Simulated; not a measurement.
# HgS: convergence with LAPW's plane-wave cutoff

An exercise on one series of results from a longer session: the logs are not shown, and one member is left open.

Computed with an electronic-structure code (DFT, PBE, all-electron LAPW, scalar-relativistic, unless a step's input says otherwise).

**Starting point**

The structure is cubic, space group F-43m (No. 216). The conventional cell has a = 5.858 Å, b = 5.858 Å, c = 5.858 Å, α = 90.00°, β = 90.00°, γ = 90.00°. Around Hg (site symmetry -43m) lie 4 S at 2.54 Å. S (site symmetry -43m) has 4 Hg at 2.54 Å in its first shell of neighbours.

Coordinates:

```cif
data_structure
_symmetry_space_group_name_H-M 'P 1'
_symmetry_Int_Tables_number 1
_cell_length_a 4.1422
_cell_length_b 4.1422
_cell_length_c 4.1422
_cell_angle_alpha 60.000
_cell_angle_beta 60.000
_cell_angle_gamma 60.000
_cell_volume 50.26
loop_
_atom_site_label
_atom_site_type_symbol
_atom_site_fract_x
_atom_site_fract_y
_atom_site_fract_z
_atom_site_occupancy
Hg1 Hg 0.00000 0.00000 0.00000 1
S1 S 0.75000 0.75000 0.75000 1
```

The cell comes from a crystallographic database entry that wasn't checked; take it as a given geometry, which may be far from equilibrium.

Atoms are numbered in the order of the input: Hg1, S2.

The first run:

input.yaml

```yaml
crystal:
  lattice:
    - [0.0, 2.929, 2.929]
    - [2.929, 0.0, 2.929]
    - [2.929, 2.929, 0.0]
  atoms:
    - { symbol: Hg, position: [0.0, 0.0, 0.0] }
    - { symbol: S, position: [0.75, 0.75, 0.75] }
kpoints:
  mp_grid: { grid: [8, 8, 8] }
scf:
  occupations: { method: fermi_dirac, width: 0.02 }
hamiltonian:
  xc: pbe
  pseudopotentials: { kind: all_electron, lapw: { basis_error: 0.001 } }
output:
  forces: true
  stress: true
  eigenvalues: true
basis:
  ecutwfc: 180
```

Command:

```console
$ dft run input.yaml --threads 1 --pin off --max-ram 2048MiB --backend cpu --events-out ev --progress --plain --runs-dir out
```

Steps of the session up to this table: With plane-wave cutoff typed as 180 eV; With plane-wave cutoff typed as 220 eV; With plane-wave cutoff typed as 320 eV; With plane-wave cutoff typed as 400 eV.

One of the session's tables, all rows but one given; the rest of the session is left out.

| cutoff (eV) | pressure (GPa) |
| --- | --- |
| 180 | 4.06 |
| 220 | ? |
| 320 | 4.04 |
| 400 | 4.04 |

Estimate the missing values for cutoff (eV) = 220.

Worked estimate for «pressure (GPa)». A straight line through the neighbours (180, 4.06) and (320, 4.04) gives 4.06 + (4.04 − 4.06) × (220 − 180) / (320 − 180) = 4.05; a parabola fitted to 3 rows on both sides gives 4.05.

**Answer.** pressure (GPa): 4.05. In «pressure (GPa)» the line misses by 0.00 and the parabola by 0.00.

Energies are those extrapolated to zero smearing.

Time and hardware: 4 timed runs behind this (inputs of 2 atoms) took 9.8 to 29 s of wall time each, on one thread of AMD EPYC 7R43 (Zen 3). The hosts were shared, and the program was a development build.
